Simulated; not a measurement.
Method: DFT PBE+D3(BJ), scalar-relativistic, plane waves, PAW. Settings: cutoff 420 eV, Γ-centred meshes spaced at most about 0.3 Å⁻¹, and about 0.25 Å⁻¹ or finer for metals (2π included), Gaussian smearing. No spin polarisation.

Temperature and zero-point effects are left out.

Two forms of WO2 were relaxed alike.

A.

Space group R-3m:H (No. 166). a = 2.884 Å, b = 2.884 Å, c = 15.657 Å, α = 90.00°, β = 90.00°, γ = 120.00°
```
atom  site  symmetry       x       y       z
   W    3a       -3m  0.0000  0.0000  0.0000
   O    6c        3m  0.6667  0.3333  0.7436
```

B.

Space group P3m1 (No. 156). a = 3.086 Å, b = 3.086 Å, c = 5.009 Å, α = 90.00°, β = 90.00°, γ = 120.00°
```
atom  site  symmetry       x       y       z
   W    1a       3m.  0.0000  0.0000  0.6393
   O    1a       3m.  0.0000  0.0000  0.9793
   O    1b       3m.  0.3333  0.6667  0.4426
```

**Question.** Which form is favoured at zero pressure, and by what margin per atom?

**Answer.** A is lower, by 204 meV/atom. A has space group R-3m (No. 166), 12.5 Å³/atom and no gap on its mesh; B has space group P3m1 (No. 156), 13.8 Å³/atom and a gap of 0.94 eV. Counting O atoms around W (those within 1.25 times the shortest such distance or 1.15 times the sum of covalent radii; a plus sign parts nearer from farther groups), A has W 6 and B has W 1+3. In A, W has 6 O at 2.06 Å and 6 W at 2.88 Å; O has 3 W at 2.06 Å. In B, W has 1 O at 1.70 Å and 3 O at 2.04 Å; around O on its first site lies 1 W at 1.70 Å; O on its second site is surrounded by 3 W at 2.04 Å. Both come from invented guesses. The lowest form computed isn't among them: it has the rutile type, space group P4_2/mnm (No. 136), 11.1 Å³/atom, is reached from a Materials Project cell and lies 0.35 eV/atom below the best shown.

These runs have no spin–orbit coupling, which can matter for W. Kohn–Sham gaps at this level usually fall short of measured ones. A magnetic state wasn't ruled out in cells without spin, among them R-3m. Cells relaxed within their symmetry can be saddle points. Some candidate types were left out of the draw beforehand, so a known form may be missing.
